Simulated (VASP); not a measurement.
VRu:

```
Ru V
1.0
     2.99000    0.00000    0.00000
     0.00000    2.99000    0.00000
     0.00000    0.00000    2.99000
Ru V
1 1
Direct
  0.00000 0.00000 0.00000
  0.50000 0.50000 0.50000
```

| Quantity | Value |
| --- | --- |
| Program | VASP 6.6.1 |
| Task | relaxation of cell and atoms |
| Functional | PBE |
| Potentials or basis | VASP PAW PBE potentials, release 64 (Ru_pv, V_sv) |
| Cutoff | 600 eV |
| k mesh | 7 × 7 × 7 |
| Occupations | fermi-dirac, width 0.05 eV |
| Spin | collinear spin, ferromagnetic start |
| Starting moments | [1.0, 2.0] μB |
| Hubbard terms | Ru d U = 3 eV, V d U = 3 eV |

At the start: pressure 15.3 GPa; volume 13.37 Å³/atom.

**Question.** How do energy, volume and symmetry change on relaxing?

**Answer.** Over 4 steps the energy falls by 45.4 meV/atom and the volume is 14.42 Å³/atom (+7.9 %); space group Pm-3m (No. 221, to 0.05 Å); moment 1.05 μB per cell.

Step by step:
| step | energy change (eV) | largest force (eV/Å) | pressure (GPa) | volume (Å³) |
| --- | --- | --- | --- | --- |
| 1 | 0.0000 | 0.0000 | 15.28 | 26.73 |
| 2 | 0.0468 | 0.0000 | -12.53 | 31.97 |
| 3 | -0.0907 | 0.0000 | -0.30 | 28.88 |
| 4 | -0.0907 | 0.0000 | -0.08 | 28.83 |

Final structure:
```
CELL_PARAMETERS angstrom
3.06636 0.00000 0.00000
0.00000 3.06636 0.00000
0.00000 0.00000 3.06636
ATOMIC_POSITIONS crystal
Ru 0.00000 0.00000 0.00000
V 0.50000 0.50000 0.50000
```

Caveat: the U is typed as a test and isn't derived for this compound.

Timing: the PBE+U cell relaxation behind this (2 atoms in its input) took 2 min on one MPI rank of AMD EPYC 7R43 (Zen 3). Launch command: `mpirun -np 1 vasp_std > vasp.out`. The host was shared with other jobs.
